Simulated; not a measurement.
Structure: a 12-atom cell of SrWO₄ (I4_1/a) from a materials database, at its r2SCAN minimum. Space group I4_1/a (No. 88), tetragonal; a = 5.431 Å, c = 11.935 Å in the conventional setting, 14.67 Å³ an atom. Around Sr lie 8 O at 2.58–2.62 Å; around W lie 4 O at 1.79 Å; around O lie 1 W at 1.79 Å and 2 Sr at 2.58–2.62 Å.

The questions ask for values computed with an electronic-structure code on this geometry. (Simulation; no magnetic order is allowed.)

Given (6×6×6 mesh): With PBE the gap is 4.54 eV and direct, at Γ.

Problem. Estimate the gap with LDA on 6×6×6.

Solution. With LDA the gap is 4.43 eV and direct, at Γ. The gap differs by -0.11 eV from PBE's.

Problem. How does the gap change from PBE to PBE+SOC (6×6×6)?

Solution. PBE+SOC gives a direct gap of 4.50 eV at Γ. The gap differs by -0.04 eV from PBE's.

Problem. What does r2SCAN give for the gap (6×6×6 mesh)?

Solution. r2SCAN gives a direct gap of 4.97 eV at Γ. The gap differs by +0.43 eV from PBE's.

Problem. Roughly how does the cost of the PBE+SOC run (6×6×6) compare with r2SCAN's (6×6×6)?

Solution. About 3 times as much (7 core-minutes against 2.1 core-minutes, on 4 threads of Intel(R) Xeon(R) Processor @ 2.50GHz (Skylake/Cascade Lake), on a shared host).

Only the levels marked +SOC include spin-orbit coupling.
